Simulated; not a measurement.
# PtS2 (P-3m1): a series of runs

One crystal, PtS2, is run at these levels: RPBE+D3(BJ), RPBE+D4, revPBE+D3(BJ), revPBE+D4, PBEsol; tasks: relaxation of cell and atoms, single point.

Program: an electronic-structure code. These are calculated values, not measurements. Logs are shortened: lines on timing, memory, paths and dates and some standing lists are left out, and cuts for length are marked.

### 1 The crystal as given

Symmetry: P-3m1, No. 164, trigonal system. Conventional cell: a = 3.543 Å, b = 3.543 Å, c = 5.039 Å, α = 90.00°, β = 90.00°, γ = 120.00°. Pt (site symmetry -3m) is surrounded by 6 S at 2.34 Å. S (site symmetry 3m) has 3 Pt at 2.34 Å as nearest neighbours.

### 2 Relaxation of cell and atoms, RPBE+D3(BJ)

input.yaml

```yaml
crystal:
  lattice:
    - [3.5432, 0.0, 0.0]
    - [-1.7716, 3.0685012107, 0.0]
    - [0.0, 0.0, 5.0388]
  atoms:
    - { symbol: Pt, position: [0.0, 0.0, 0.0] }
    - { symbol: S, position: [0.6666666667, 0.3333333333, 0.773] }
    - { symbol: S, position: [0.3333333333, 0.6666666667, 0.227] }
hamiltonian:
  xc: rpbe
  pseudopotentials: { kind: paw }
  dispersion: d3bj
kpoints:
  mp_grid: { grid: [9, 9, 5] }
scf:
  occupations: { method: fermi_dirac, width: 0.05 }
output:
  forces: true
  stress: true
  eigenvalues: true
  write_density: true
  write_potential: true
  elf: true
  volumetric_format: npy
relax:
  f_tol: 0.01
  max_steps: 40
  cell: { stress_tol: 0.05 }
```

Potentials or basis: built-in PAW.

The run is started by

```sh
$ dft run input.yaml --threads 2 --pin off --max-ram 5632MiB --backend cpu --events-out ev --progress --plain --runs-dir out
```

Log:

```text
Warning: RAYON_NUM_THREADS=2 ignored (pool sized by the plan → 2); use --threads N
Engine: dft, aarch64-unknown-linux-gnu
Pseudopotentials: kind: paw
Pseudopotential: Pt, paw, valence charge 18, recommended cutoff 420 eV (normal), Pt.paw
Pseudopotential: S, paw, valence charge 6, recommended cutoff 420 eV (normal), S.paw
Functional definition: RPBE
  parameter kappa = 0.804
  parameter beta = 0.06672455060314922
  exchange = rpbe_x(kappa = kappa, mu = beta*pi^2/3)
  correlation = pbe_c(beta = beta)
Crystal: 3 atoms, lattice volume = 54.783 Å³
Basis set: ecut = 420 eV, 1043 PW (Γ), exchange–correlation on 48×48×72 points (8 copies of the dense FFT grid, shifted against one another)
Bands: 19, of which v1, the nominal top of the filled ones, is band 15 counted from 1 (14 counted from 0)
Symmetry: 12 space group operations
Space group: P-3m1 (ITA 164), of the structure as read, at distance tolerance 3.8e-5 Å
k-points: 50 of 405
Non-local potential: Pt, projectors of the file, l = 0: 3, l = 1: 2, l = 2: 2, l = 3: 1
Non-local potential: S, projectors of the file, l = 0: 2, l = 1: 2, l = 2: 2
PAW form: soft (Blöchl's): semilocal exchange-correlation on the pseudo side does not see the compensation charge
PAW frozen core: Pt, regenerated for the run's functional, and the local potential with it (the file was generated under x = pbe(κ = 0.804, μ = 0.2195149727645171), c = pbe(β = 0.06672455060314922))
PAW frozen core: S, regenerated for the run's functional, and the local potential with it (the file was generated under x = pbe(κ = 0.804, μ = 0.2195149727645171), c = pbe(β = 0.06672455060314922))
PAW one-centre angular grid: Pt, 590 points (default); XC on 64 Gauss nodes
PAW one-centre angular grid: S, 110 points (default); XC on 64 Gauss nodes
Initial density: superposition of atomic densities (neutral atoms: chi_scale 0, normalization atom), corrected by the library's trained network
Initial wavefunctions: pseudopotential atomic-orbital guess
Functional: x = rpbe, c = pbe(β = 0.06672455060314922)
SCF iter   1: F=—  HF=-14353.946894 eV  |F-HF|=—  |Δ(HF+E_count)|=         —  Δρ=4.07e-3  dr2=1.04e-2  ethr=1.77e-3  ⟨swp⟩=5.8  Hψ=4916  notcnv=0
preconditioner: auto → Resta (q_TF=auto, 2.468 Å⁻¹)  ε∞=6.5  [insulator: Δε(μ)=1.061 eV  Ē_g=10.023 eV  σ=0.050 eV  W_gap=1.00  n_scr=20 (ndim 8)  ℏωp=23.5 eV  f_vac=0.021  D(μ)=0.00/eV (n_scr^D=0)  ε∞_Penn≈6.5]
SCF iter   2: F=—  HF=-14353.947139 eV  |F-HF|=—  |Δ(HF+E_count)|=   2.45e-4  Δρ=2.41e-3  dr2=3.67e-3  ethr=3.47e-5  ⟨swp⟩=1.9  Hψ=1564  notcnv=0
SCF iter   3: F=—  HF=-14353.947737 eV  |F-HF|=—  |Δ(HF+E_count)|=   5.98e-4  Δρ=9.41e-4  dr2=8.43e-4  ethr=1.22e-5  ⟨swp⟩=2.0  Hψ=1538  notcnv=0
SCF iter   4: F=—  HF=-14353.947703 eV  |F-HF|=—  |Δ(HF+E_count)|=   3.40e-5  Δρ=3.39e-4  dr2=5.97e-5  ethr=2.81e-6  ⟨swp⟩=2.4  Hψ=1337  notcnv=0
SCF iter   5: F=—  HF=-14353.947814 eV  |F-HF|=—  |Δ(HF+E_count)|=   1.11e-4  Δρ=9.55e-5  dr2=1.13e-5  ethr=1.99e-7  ⟨swp⟩=2.0  Hψ=1500  notcnv=0
[... 119 lines left out ...]
SCF iter   6: F=-14354.621303 eV  HF=-14354.621303 eV  |F-HF|=7.28e-12  |Δ(HF+E_count)|=  3.78e-10  Δρ=1.96e-7  dr2=5.81e-12  ethr=1.00e-12  ⟨swp⟩=4.9  Hψ=5063  notcnv=0
SCF 10 converged in 6 iterations: F = -14354.621303 eV  dr2 = 5.81e-12
relax step  10: F+E_penalty+E_count = -14354.62130326 eV  Δ(F+E_penalty+E_count) = +2.333e-3 eV  max|allowed force component| = 8.667e-4 eV/Å  Δτ_max = 0.0000 Å  P = -0.013 GPa  Ω = 42.443 Å³  stress off target by 3.86e-2 GPa  SCF on the basis re-selected at this cell (its energy is not comparable with the rows above)  (6 SCF iters)
basis re-selected at this cell: Δ(F+E_penalty+E_count) = +2.333e-3 eV, ΔP = -0.004 GPa vs the last step (what re-selecting the basis moved, of the pressure what is left beyond the Pulay correction that the steps carried, after the strain that the cell walked since its last selection, with what the two solves' SCF thresholds leave and, on support functions, any second-order correction that the steps lacked; it is no measure of the basis error at this ecutwfc). The dense FFT grid was sized anew with the basis: this SCF ran on 24×24×30 points, the steps before it on 24×24×36, so part of this shift can come from that change (see relax.cell in the input reference). This SCF's stress stands 3.86e-2 GPa from its target on what of the cell is left free (relax.cell.stress_tol is 5.00e-2 GPa) and its largest allowed force component is 8.67e-4 eV/Å (relax.f_tol is 1.00e-2 eV/Å): within both
SCF converged after 6 iterations
Free energy (F): -14354.621303 eV
Harris-Foulkes:  -14354.621303 eV  (|F-HF|=7.28e-12)
Internal energy: -14354.617812 eV  (E = F + TS)
E sigma→0 (E₀):  -14354.619557 eV
Entropy (-TS):   -0.003492 eV (-1.164 meV/atom)
Fermi energy:    16.342883 eV
--- Per-component energies (eV) ---
  E_band       = -178.330297
  E_kinetic    = 862.045648
  E_local      = -2303.795868  (includes V_loc(G=0)·N_el)
  E_nonlocal   = 254.281082
  E_hartree    = 895.187055
  E_xc         = -461.166821
  E_vxc        = -484.058377  (∫ρ·V_xc dr)
  E_paw        = -10674.582287  (= ΣΔE_a)
  E_vpaw       = -297.177050  (= ΣTr[D̂ρ^β])
  E_aug_tail   = 0.000195  (compensation charges beyond the density's cutoff)
  E_ewald      = -2919.535375
  E_disp       = -6.940983  (pairwise vdW)
  E_core_change = -0.110458  (= ΣΔE_core)
  E_smearing   = -0.003492  (= −TS)
  E_closure    = 0.000000  (closes the sum)
  Σ components = -14354.621303   (vs F -14354.621303, Δ=0.00e0)
--- Forces (eV/Å), atoms counted from 1 ---
  atom   1  Pt     0.00000000    -0.00000000     0.00000000
  atom   2  S     -0.00000000     0.00000000     0.00086674
  atom   3  S      0.00000000    -0.00000000    -0.00086674
  max |Σ_I F_I| component: 1.16e-18 eV/Å
--- Stress (GPa, compression-positive) ---
        0.000389      -0.000000      -0.000000
       -0.000000       0.000389      -0.000000
       -0.000000      -0.000000      -0.038648
  P = ⅓ Tr σ = -0.0126 GPa (-0.126 kbar)
--- Band table (eV; the first three rows and the last of 50) ---
  k-point 0: bands = ["-83.4497", "-37.7396", "-37.7396", "-37.6449", "-1.1255", "4.4994", "7.7460", "8.6855", "8.6855", "11.9764", "11.9764", "13.8974", "14.8710", "14.8710", "16.6420", "16.6420", "16.9507", "19.4449", "22.6485"]
  k-point 1: bands = ["-83.4497", "-37.7396", "-37.7396", "-37.6456", "-0.8069", "3.3623", "8.7722", "8.7722", "8.9343", "11.8595", "11.8595", "13.8111", "14.2053", "14.2053", "16.2236", "17.6177", "17.6177", "20.0136", "23.5745"]
  k-point 2: bands = ["-83.4497", "-37.7395", "-37.7395", "-37.6467", "0.1066", "1.6330", "8.9216", "8.9216", "10.7662", "11.7421", "11.7421", "13.2886", "13.4189", "13.4189", "15.0336", "19.2206", "19.2206", "21.9724", "23.1844"]
  k-point 49: bands = ["-83.4490", "-37.7605", "-37.7605", "-37.6422", "2.0626", "2.0626", "8.2401", "8.2401", "9.2305", "10.9387", "11.7119", "11.7119", "12.6076", "13.7607", "13.7607", "19.5818", "19.5818", "23.3316", "24.3756"]
--- Relaxed structure (9 steps of the walk, 9 accepted, 1 SCFs on fresh bases) ---
  F+E_penalty+E_count = -14354.62130326 eV   max|allowed force component| = 8.667e-4 eV/Å   (the final SCF, on the basis selected at the relaxed cell)
  cell:  # Å, volume = 42.4435 Å³
    - [3.48129167755236, -2.604927402667179e-33, 5.636317821899535e-17]
    - [-1.74064583877618, 3.0148870307436884, -2.818158910949767e-17]
    - [8.015431881050062e-17, 1.166855890939231e-32, 4.043891211359092]
  atoms:
    - { symbol: Pt, position: [1.3007581261491742e-34, -5.579068120871745e-35, -2.967364920549937e-67] }
    - { symbol: S, position: [0.6666666666666665, 0.33333333333333326, 0.7046844722302389] }
    - { symbol: S, position: [0.33333333333333326, 0.6666666666666665, 0.2953155277697609] }
```

rho_z.tsv:

```text
# z_ang	rho[e/angstrom^3]
# format = dft-planar-average/11
# lattice	3.481291678	-0.000000000	0.000000000
# lattice	-1.740645839	3.014887031	-0.000000000
# lattice	0.000000000	0.000000000	4.043891211
# sites	3
# site	78	0.000000000	-0.000000000	0.000000000
# site	16	1.740645839	1.004962344	2.849667344
# site	16	-0.000000000	2.009924687	1.194223867
0.000000	1.604827e0
0.134796	1.539955e0
0.269593	1.371854e0
0.404389	1.153972e0
0.539185	9.343248e-1
0.673982	7.484709e-1
[... 22 lines left out ...]
3.774298	1.371854e0
3.909095	1.539955e0
```

v_z.tsv:

```text
# z_ang	v_es[eV]	v_tot[eV]
# format = dft-planar-average/11
# xc	rpbe
# density_cutoff_ev	1680
# datasets	Pt=:simpson_from_first_knot:soft:shift=325097	S=:simpson_from_first_knot:soft:shift=436211
# lattice	3.481291678	-0.000000000	0.000000000
# lattice	-1.740645839	3.014887031	-0.000000000
# lattice	0.000000000	0.000000000	4.043891211
# sites	3
# site	78	0.000000000	-0.000000000	0.000000000
# site	16	1.740645839	1.004962344	2.849667344
# site	16	-0.000000000	2.009924687	1.194223867
0.000000	6.848098e-2	-1.445752e1
0.134796	3.924901e-1	-1.407176e1
0.269593	1.295410e0	-1.297771e1
0.404389	2.490216e0	-1.148057e1
0.539185	3.698843e0	-9.872004e0
0.673982	4.913749e0	-8.225713e0
[... 22 lines left out ...]
3.774298	1.295410e0	-1.297771e1
3.909095	3.924901e-1	-1.407176e1
```

Run time: 18 s. Hardware: 2 threads of Arm Neoverse V1, shared host; peak memory 0.37 GiB.

Results:

```yaml
Free_energy: -14354.6213 eV
Relaxed_volume: 14.15 Å³/atom
Relaxed_cell: a = 3.481 Å, b = 3.481 Å, c = 4.044 Å, α = 90.00°, β = 90.00°, γ = 120.00°
Space_group_after_relaxing_to_0.05_Å: P-3m1 (No. 164)
Energy_gained_by_relaxing: 224.5 meV/atom
Ionic_steps: 10
Pressure_after_relaxing: 0.0 GPa
Band_gap_on_the_k_mesh: none (metal or under the smearing width)
```

Step by step:
```tsv
step	energy change (eV)	largest force (eV/Å)	volume (Å³)
1	0.0000	0.8902	54.78
2	-0.3313	0.1819	48.57
3	-0.4836	0.1528	45.78
4	-0.6150	0.0501	43.84
5	-0.6697	0.1490	41.98
6	-0.6754	0.0425	42.39
7	-0.6755	0.0746	42.38
8	-0.6757	0.0192	42.46
9	-0.6758	0.0008	42.44
10	-0.6735	0.0009	42.44
```

Final structure:
```
Pt S
1.0
     3.48129    0.00000    0.00000
    -1.74065    3.01489    0.00000
     0.00000    0.00000    4.04389
Pt S
1 2
Direct
  0.00000 0.00000 0.00000
  0.66667 0.33333 0.70468
  0.33333 0.66667 0.29532
```

Caveat: the volume moved by over 15 %; the plane-wave basis is chosen anew once the cell has moved, so the energies of steps on either side of that aren't comparable; the volume moved by -23 % from the deposited cell, more than functionals usually miss; pairwise dispersion overbinds metals, which lowers pressure and volume; the PAW data sets come from PBE, with cores solved anew for the run's functional, which leaves a small shift of forces and pressure. Spin-orbit coupling is left out, which matters for the levels of Pt.

### 3 Relaxation of cell and atoms, RPBE+D4

Changes to input.yaml since step 2:

```diff
@@ -12,3 +12,3 @@
   pseudopotentials: { kind: paw }
-  dispersion: d3bj
+  dispersion: d4
 kpoints:
```

Potentials or basis: built-in PAW.

The run is started by

```sh
$ dft run input.yaml --threads 2 --pin off --max-ram 5632MiB --backend cpu --events-out ev --progress --plain --runs-dir out
```

It took 15 s on 2 threads of Arm Neoverse V1, shared host; peak memory 0.36 GiB.

It converged, with:

* Free energy: -14351.5486 eV
* Relaxed volume: 16.34 Å³/atom
* Relaxed cell: a = 3.575 Å, b = 3.575 Å, c = 4.427 Å, α = 90.00°, β = 90.00°, γ = 120.00°
* Space group after relaxing (to 0.05 Å): P-3m1 (No. 164)
* Energy gained by relaxing: 78.0 meV/atom
* Ionic steps: 8
* Pressure after relaxing: 0.0 GPa
* Band gap on the k mesh: none (metal or under the smearing width)

Step by step:
| step | energy change (eV) | largest force (eV/Å) | volume (Å³) |
| --- | --- | --- | --- |
| 1 | 0.0000 | 1.3775 | 54.78 |
| 2 | -0.1741 | 0.2095 | 50.97 |
| 3 | -0.2221 | 0.1153 | 50.26 |
| 4 | -0.2307 | 0.1013 | 48.26 |
| 5 | -0.2347 | 0.0008 | 49.23 |
| 6 | -0.2350 | 0.0131 | 48.97 |
| 7 | -0.2350 | 0.0001 | 49.01 |
| 8 | -0.2339 | 0.0003 | 49.01 |

Final structure:
```
Pt S
1.0
     3.57517    0.00000    0.00000
    -1.78758    3.09619    0.00000
     0.00000    0.00000    4.42739
Pt S
1 2
Direct
  0.00000 0.00000 0.00000
  0.66667 0.33333 0.72829
  0.33333 0.66667 0.27171
```

Levels at points of the mesh, in eV from the Fermi level:
```
           k point  band 13  band 14  band 15  band 16  band 17  band 18
(0.00, 0.00, 0.00)    -1.60    -1.60     0.36     0.85     0.85     3.30
```

Caveat: the plane-wave basis is chosen anew once the cell has moved, so the energies of steps on either side of that aren't comparable; the volume moved by -11 % from the deposited cell, more than functionals usually miss; pairwise dispersion overbinds metals, which lowers pressure and volume; the PAW data sets come from PBE, with cores solved anew for the run's functional, which leaves a small shift of forces and pressure. The run has no spin-orbit coupling, so splittings on Pt are missing.

### 4 Relaxation of cell and atoms, revPBE+D3(BJ)

Changes to input.yaml since step 3:

```diff
@@ -10,5 +10,5 @@
 hamiltonian:
-  xc: rpbe
+  xc: revpbe
   pseudopotentials: { kind: paw }
-  dispersion: d4
+  dispersion: d3bj
 kpoints:
@@ -21,6 +21,2 @@
   eigenvalues: true
-  write_density: true
-  write_potential: true
-  elf: true
-  volumetric_format: npy
 relax:
```

The run is started by

```sh
$ dft run input.yaml --threads 2 --pin off --max-ram 5632MiB --backend cpu --events-out ev --progress --plain --runs-dir out
```

Run time: 13 s. Hardware: 2 threads of Arm Neoverse V1, shared host; peak memory 0.36 GiB.

Results (log left out):

```yaml
Free_energy: -14345.4478 eV
Relaxed_volume: 16.42 Å³/atom
Relaxed_cell: a = 3.572 Å, b = 3.572 Å, c = 4.458 Å, α = 90.00°, β = 90.00°, γ = 120.00°
Space_group_after_relaxing_to_0.05_Å: P-3m1 (No. 164)
Energy_gained_by_relaxing: 76.3 meV/atom
Ionic_steps: 8
Pressure_after_relaxing: 0.0 GPa
Band_gap_on_the_k_mesh: none (metal or under the smearing width)
```

The path:
```tsv
step	energy change (eV)	largest force (eV/Å)	volume (Å³)
1	0.0000	1.3851	54.78
2	-0.1772	0.1983	51.16
3	-0.2198	0.0955	50.44
4	-0.2256	0.0742	48.50
5	-0.2297	0.0055	49.46
6	-0.2299	0.0134	49.24
7	-0.2299	0.0001	49.27
8	-0.2289	0.0003	49.27
```

Final structure:
```
Pt S
1.0
     3.57217    0.00000    0.00000
    -1.78609    3.09359    0.00000
     0.00000    0.00000    4.45841
Pt S
1 2
Direct
  0.00000 0.00000 0.00000
  0.66667 0.33333 0.73010
  0.33333 0.66667 0.26990
```

Levels at points of the mesh, in eV from the Fermi level:
```csv
k point,band 11,band 12,band 13,band 14,band 15,band 16,band 17,band 18,band 19
"(0.00, 0.00, 0.00)",-4.27,-2.50,-1.60,-1.60,0.32,0.90,0.90,3.32,5.25
```

Caveat: the plane-wave basis is chosen anew once the cell has moved, so the energies of steps on either side of that aren't comparable; the volume moved by -10 % from the deposited cell, more than functionals usually miss; pairwise dispersion overbinds metals, which lowers pressure and volume; the PAW data sets come from PBE, with cores solved anew for the run's functional, which leaves a small shift of forces and pressure. The run has no spin-orbit coupling, so splittings on Pt are missing.

(Continued in part 2 of 2.)
